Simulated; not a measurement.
Ta2N: equation of state with r2SCAN

Crystal: Ta2N.

```xyz
3
Lattice="3.1129 0.0000 0.0000 -1.5564 2.6958 0.0000 0.0000 0.0000 4.8698" Properties=species:S:1:pos:R:3 pbc="T T T"
Ta    0.0000    1.7972    1.2404
Ta    1.5564    0.8986    3.6294
N     0.0000    0.0000    0.0000
```

The cell comes from a database or a generator and needn't be the stable form of this composition.

```json
{
 "Program": "unnamed code",
 "Task": "equation of state",
 "Functional": "r2SCAN",
 "Potentials or basis": "all-electron LAPW, scalar-relativistic",
 "Basis error allowed": "0.002 eV/atom",
 "k mesh": "10 × 10 × 6",
 "Occupations": "fermi-dirac, width 0.05 eV",
 "Spin": "no spin polarisation"
}
```

```yaml
Equilibrium_volume: 13.37 Å³/atom
Bulk_modulus_at_fixed_shape_and_positions: 296 GPa
Pressure_derivative_of_the_bulk_modulus: 4.2
```

Energy against volume, from the lowest point:
| volume (Å³/atom) | energy (meV/atom) |
| --- | --- |
| 12.805 | 24.19 |
| 13.077 | 6.32 |
| 13.350 | 0.00 |
| 13.622 | 4.06 |
| 13.895 | 17.45 |
| 14.167 | 39.24 |
| 14.439 | 68.56 |

All runs of the series together: 3.3 min on 2 threads of Arm Neoverse V2, on a shared host.

Caveat: the cell was scaled at fixed shape and fractional positions, which overstates the stiffness of a crystal with free parameters, most of all of layers and chains. Spin-orbit coupling is left out, which matters for the levels of Ta.
